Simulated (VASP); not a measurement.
**CuAu3: single point with PBE+D3(BJ)**

Crystal: CuAu3.

```
Cu Au
1.0
     3.98956    0.00000    0.00000
     0.00000    3.98956    0.00000
     0.00000    0.00000    3.98956
Cu Au
1 3
Direct
  0.00000 0.00000 0.00000
  0.50000 0.50000 0.00000
  0.50000 0.00000 0.50000
  0.00000 0.50000 0.50000
```

The cell comes from a database or a generator and needn't be the stable form of this composition.

| Property | Result |
| --- | --- |
| Program | VASP 6.6.1 |
| Task | single point |
| Functional | PBE |
| Dispersion | D3(BJ) |
| Potentials or basis | VASP PAW PBE potentials, release 64 (Cu, Au) |
| Cutoff | 520 eV |
| k mesh | 12 × 12 × 12 |
| Occupations | gaussian, width 0.1 eV |
| Spin | no spin polarisation |
| Dipole correction | no |
| Further INCAR settings | ALGO = Fast; EDIFF = 1e-06; NBANDS = 30 |

```yaml
Pressure: -0.7 GPa
Band_gap_on_the_k_mesh: none (metal or under the smearing width)
Dispersion_energy_per_atom: -0.635 eV
```

Levels at points of the mesh, in eV from the Fermi level:
```
           k point  band 20  band 21  band 22  band 23  band 24  band 25
(0.00, 0.00, 0.00)    -1.47    -1.47     1.04     1.04     1.04     5.91
(0.50, 0.00, 0.00)    -1.92    -1.56    -1.47     5.24     5.59     5.94
(0.50, 0.50, 0.00)    -2.16    -0.75    -0.19    -0.07    -0.07     8.34
(0.50, 0.50, 0.50)    -1.63    -1.05    -1.00    -1.00    -1.00     2.98
```

Run time: 98 s on 1 thread of Intel(R) Xeon(R) Platinum 8559C (Emerald Rapids) (shared host), peak memory 0.27 GiB.

Caveat: pairwise dispersion overbinds metals, which lowers pressure and volume. Spin-orbit coupling is left out, which matters for the levels of Au.
